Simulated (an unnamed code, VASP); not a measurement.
# HCl: VASP beside the unnamed code

INCAR

```
PREC     = Accurate       # precision mode
ENCUT    = 520            # plane-wave cutoff, eV
EDIFF    = 1E-6           # SCF threshold, eV
ISMEAR   = 0              # smearing method
SIGMA    = 0.15           # smearing width, eV
LREAL    = False          # projectors in reciprocal space
LASPH    = True           # aspherical terms in the spheres
NELM     = 100            # most SCF steps
ALGO     = Fast           # electronic algorithm
ISIF     = 2              # what is computed and relaxed
LWAVE    = False          # write WAVECAR
LCHARG   = True           # write CHGCAR
GGA      = PE             # functional
IVDW     = 12             # dispersion correction
LELF     = True           # ELF
LVHAR    = True         
NBANDS   = 11             # bands
```

Contents of KPOINTS:

```
Automatic mesh
0
Gamma
  16 16 16
```

Contents of POSCAR:

```
HCl
1.0
    0.0000000000      2.8898889380      2.4564055973
    2.8898889380      0.0000000000      2.4564055973
    2.8898889380      2.8898889380      0.0000000000
H Cl
1 1
Direct
    0.0000000000      0.0000000000      0.0000000000
    0.5000000000      0.5000000000      0.5000000000
```

Input for the unnamed code:

```yaml
crystal:
  lattice:
    - [0.0, 2.889888938, 2.4564055973]
    - [2.889888938, 0.0, 2.4564055973]
    - [2.889888938, 2.889888938, 0.0]
  atoms:
    - { symbol: H, position: [0.0, 0.0, 0.0] }
    - { symbol: Cl, position: [0.5, 0.5, 0.5] }
basis:
  ecutwfc: 420
kpoints:
  mp_grid: { grid: [16, 16, 16] }
hamiltonian:
  xc: pbe
  dispersion: d3bj
scf:
  occupations: { method: gaussian, width: 0.15 }
output:
  forces: true
  stress: true
  eigenvalues: true
```

Alike in both runs: task single point; functional PBE; dispersion D3(BJ); k mesh 16 × 16 × 16; occupations gaussian, width 0.15 eV; no spin polarisation.

|  | VASP | unnamed code |
| --- | --- | --- |
| version | VASP 6.6.1 | unnamed code |
| potentials or method | VASP PAW PBE potentials, release 64 (H, Cl) | scalar-relativistic, plane waves, PAW |
| plane-wave cutoff (eV) | 520 | 420 |
| valence electrons in the cell | 8 | 8 |

VASP gave:

```
gap on the k mesh at the Fermi level (eV)       : none
pressure (GPa)                                  : -10.0
largest component of the traceless stress (GPa) : 8.83
```

**Question.** What did the unnamed code give for the same quantities?

**Answer.** gap on the k mesh at the Fermi level (eV): none; pressure (GPa): -10.0; largest component of the traceless stress (GPa): 8.80.

A gap of «none» marks a metal or a gap that the smearing closes.

Caveats: pairwise dispersion overbinds metals, which lowers pressure and volume.

Cost of the runs:

- unnamed code: 5.9 s of wall time on 1 thread (processor not recorded), started by `dft run input.yaml --threads 1 --pin off --max-ram 1228MiB --backend cpu --events-out ev --progress --plain --runs-dir out`.

Each time is that of a single run on a shared host, so it is rough. A time includes anything else that the run computed. The unnamed code was a development build.
